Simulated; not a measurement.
CrSBr under changes of volume

One of the cells (23.554 Å³/atom); the others are scaled copies at fixed shape and fractional positions:

```
Br Cr S
1.0
     3.54046    0.00000    0.00000
     0.00000    4.75547    0.00000
     0.00000    0.00000    8.39404
Br Cr S
2 2 2
Direct
  0.50000 0.50000 0.33404
  0.00000 0.00000 0.66596
  0.00000 0.50000 0.12126
  0.50000 0.00000 0.87874
  0.00000 0.00000 0.07050
  0.50000 0.50000 0.92950
```

The cell is a database's computed one.

- Program: an electronic-structure code
- Functional: PBE
- Potentials or basis: built-in PAW polarizable
- Cutoff: 420 eV (not typed: the program's choice for these potentials)
- k mesh: 8 × 6 × 3
- Occupations: fermi-dirac, width 0.05 eV
- Spin: collinear spin, ferromagnetic start
- Starting moments: [0.0, 0.0, 3.0, 3.0, 0.0, 0.0] μB

```tsv
volume (Å³/atom)	energy over the lowest point (meV/atom)	pressure (GPa)	gap on the mesh (eV)	largest force (eV/Å)
22.141	?	?	?	?
22.612	9.61	3.2	0.48	0.370
23.083	2.64	1.6	0.47	0.188
23.554	0.00	0.2	0.45	0.138
24.026	1.24	-1.0	0.43	0.248
24.497	5.96	-2.2	0.41	0.350
24.968	13.80	-3.2	0.39	0.445
```

What does the run at 22.141 Å³/atom give?

Energy over the lowest point 21.41 meV/atom; pressure 4.9 GPa; gap on the mesh 0.50 eV; largest force 0.567 eV/Å.

Worked out: A Birch-Murnaghan fit of order 3 (a polynomial in V^(-2/3)) to the other rows has its minimum at 23.63 Å³/atom with B0 = V·E''(V) = 65 GPa and B' = 4.5 at fixed shape and positions, which overstates the stiffness. It gives 21.41 meV/atom at 22.141 Å³/atom, against the run's 21.41, and -dE/dV = 4.9 GPa, against 4.9. A straight line through the other rows of the gap, of slope -0.936 eV per unit of ln V (its deformation potential), extrapolates to 0.51 eV, against the run's 0.50.

Energies are extrapolated to zero smearing.

Caveats: odd divisions of the mesh miss points on the zone boundary, where band edges often lie, so the gap on the mesh can be too wide; only a ferromagnetic start was run, and an antiferromagnetic order may lie lower in energy.

A mesh can miss the band edges. Spin-orbit coupling on Br is left out.

Timing: 7 timed runs behind this (PBE single point; inputs of 6 atoms) took 21 to 28 s of wall time each (median 22 s), on 2 threads of Arm Neoverse V1. Launch command: `dft run input.yaml --threads 2 --pin off --max-ram 5120MiB --backend cpu --events-out ev --progress --plain --runs-dir out`. The hosts were shared, and the program was a development build.
